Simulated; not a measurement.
Debugging a single point of Ca, space group P6_3/mmc (the Python package of the program (0.2.0)).

The script, `scf_ca.py`:
```python
"""Self-consistent field of Ca at the given structure."""

from collections import Counter
from pathlib import Path
import logging
import sys

import dft
from ase.io.cube import read_cube_data
from ase.units import Bohr
import numpy as np
from pymatgen.core import Structure
from pymatgen.symmetry.analyzer import SpacegroupAnalyzer

logging.basicConfig(stream=sys.stdout, format="%(name)s: %(message)s")
log = logging.getLogger("dft_job")
log.setLevel(logging.INFO)

FUNCTIONAL = "LDA"
CUTOFF = 420
K_DENSITY = 3.8
FILLING = "fermi_dirac"
SMEARING_WIDTH = 0.1
MAX_SCF = 65

crystal = (
    dft.Lattice.of((3.95755478, 0.0, 0.0), (-1.97877739, 3.42734298, 0.0), (0.0, 0.0, 12.86942104))
    .atom("Ca", (0.0, 0.0, 0.0))
    .atom("Ca", (1 / 3, 2 / 3, 0.25))
    .atom("Ca", (0.0, 0.0, 0.5))
    .atom("Ca", (0.15160877, 0.0, 0.0))
)

# settings of the run
job = (
    crystal.calculation()
    .functional(FUNCTIONAL)
    .basis(CUTOFF)
    .kpoints(density=K_DENSITY)
    .occupations(FILLING, width=SMEARING_WIDTH)
    .scf(max_iterations=MAX_SCF)
    .compute(stress=True, density=True, output_files={"volumetric_format": "cube"})
)
try:
    done = job.run()
except dft.NonConvergedError as error:
    sys.exit(f"no convergence: {error}")
except dft.RefusalError as error:
    sys.exit(f"input refused: {error}")
rep = done.report

log.info("%-22s %14.5f eV" % ("F = E - TS", rep["free_energy_ev"]))
log.info("%-22s %14.5f eV" % ("E", rep["internal_energy_ev"]))
log.info("%-22s %14.5f eV" % ("Harris-Foulkes", rep["harris_foulkes_ev"]))
log.info("%-22s %14.5f eV" % ("Fermi level", rep["fermi_energy_ev"]))

# the stress is positive in compression
sigma = rep["stress_gpa"]
voigt = [sigma[0][0], sigma[1][1], sigma[2][2], sigma[1][2], sigma[0][2], sigma[0][1]]
print("stress xx yy zz yz xz xy (GPa, compression positive):", " ".join(f"{s:.3f}" for s in voigt))
print("P =", round(10 * float(np.mean(voigt[:3])), 2), "kbar")

# cube files hold the density in electrons per cubic bohr
folder = Path(done.write_results("cubes"))
print("\n".join((folder / "rho.cube").read_text().splitlines()[: 6 + 4]))
values, cube_atoms = read_cube_data(str(folder / "rho.cube"))
print("electrons from the file:", round(values.mean() * cube_atoms.get_volume() / Bohr ** 3, 3))

final = Structure(done.lattice.cell_ang, [s.symbol for s in done.lattice.sites], [s.position_frac for s in done.lattice.sites])
# shortest distances, periodic images included
shortest = {}
for site, neighbours in zip(final, final.get_all_neighbors(5.0)):
    for other in neighbours:
        pair = "-".join(sorted((site.specie.symbol, other.specie.symbol)))
        shortest[pair] = min(shortest.get(pair, 9e9), other.nn_distance)
for pair, distance in sorted(shortest.items(), key=lambda item: item[1]):
    log.info(f"shortest {pair:6s} {distance:.4f} A")

analyser = SpacegroupAnalyzer(final, symprec=0.01)
standard = analyser.get_conventional_standard_structure()
print(analyser.get_crystal_system(), analyser.get_space_group_symbol(), len(standard), "atoms in the conventional cell")
print("a b c (A):", [round(x, 4) for x in standard.lattice.abc], " angles:", [round(x, 2) for x in standard.lattice.angles])
log.info(f"mass density {float(final.density):.3f} g/cm^3")
```

Output of `python scf_ca.py`:
```text
dft_job: F = E - TS                -6473.90730 eV
dft_job: E                         -6473.77907 eV
dft_job: Harris-Foulkes            -6473.90730 eV
dft_job: Fermi level                   3.20062 eV
stress xx yy zz yz xz xy (GPa, compression positive): 1537.000 -3.595 -2.534 -0.062 0.095 -0.077
P = 5102.9 kbar
dft rho
values in e/bohr^3 (x slowest, z fastest)
    4    0.000000    0.000000    0.000000
   27    0.276989    0.000000    0.000000
   27   -0.138494    0.239879    0.000000
   90    0.000000    0.000000    0.270219
   20   20.000000    0.000000    0.000000    0.000000
   20   20.000000    0.000000    4.317826    6.079920
   20   20.000000    0.000000    0.000000   12.159841
   20   20.000000    1.133836    0.000000    0.000000
electrons from the file: 40.0
dft_job: shortest Ca-Ca  0.6000 A
triclinic P1 4 atoms in the conventional cell
a b c (A): [3.9576, 3.9576, 12.8694]  angles: [90.0, 90.0, 120.0]
dft_job: mass density 1.525 g/cm^3
```

No error stopped it. What is wrong with the input all the same?

The fault: two atoms almost overlap. Mended:

```diff
--- before
+++ after
@@ -26,7 +26,6 @@
 crystal = (
-    dft.Lattice.of((3.95755478, 0.0, 0.0), (-1.97877739, 3.42734298, 0.0), (0.0, 0.0, 12.86942104))
+    dft.Lattice.from_parameters(3.95755478, 3.95755478, 12.86942104, alpha=90, beta=90, gamma=120)
+    .space_group(194)
     .atom("Ca", (0.0, 0.0, 0.0))
     .atom("Ca", (1 / 3, 2 / 3, 0.25))
-    .atom("Ca", (0.0, 0.0, 0.5))
-    .atom("Ca", (0.15160877, 0.0, 0.0))
 )
```

After the fix:

`python scf_ca.py` gives:
```text
dft_job: F = E - TS                -7090.34142 eV
dft_job: E                         -7090.16674 eV
dft_job: Harris-Foulkes            -7090.34142 eV
dft_job: Fermi level                   4.52664 eV
stress xx yy zz yz xz xy (GPa, compression positive): -2.216 -2.216 -1.740 0.000 -0.000 -0.000
P = -20.57 kbar
dft rho
values in e/bohr^3 (x slowest, z fastest)
    4    0.000000    0.000000    0.000000
   27    0.276989    0.000000    0.000000
   27   -0.138494    0.239879    0.000000
   90    0.000000    0.000000    0.270219
   20   20.000000    0.000000    0.000000    0.000000
   20   20.000000    0.000000    0.000000   12.159841
   20   20.000000    0.000000    4.317826    6.079920
   20   20.000000    3.739347    2.158913   18.239761
electrons from the file: 40.0
dft_job: shortest Ca-Ca  3.9462 A
hexagonal P6_3/mmc 4 atoms in the conventional cell
a b c (A): [3.9576, 3.9576, 12.8694]  angles: [90.0, 90.0, 120.0]
dft_job: mass density 1.525 g/cm^3
```

Notes:
- Absolute energies stand on the zero of these potentials, so only differences at equal settings mean something. A total without «per atom» is that of the cell as typed.
- For a metal this k-point mesh is coarse: on a finer one energies can move by several to tens of meV an atom and pressures by half a GPa or more, differences at one mesh by less.
- The zero of the levels is a convention of the potentials, so an absolute Fermi energy is no work function.
- Grid values close to the nuclei reflect the PAW or pseudopotential construction, not the all-electron fields.
- This isn't the structure that Ca takes at ambient conditions.
- Timing: 3.8 s on 1 thread of Intel(R) Xeon(R) Platinum 8488C (Sapphire Rapids), with other jobs on the host, peak memory 0.51 GiB.

(Lines on the test bed's own set-up are left out of the output.)
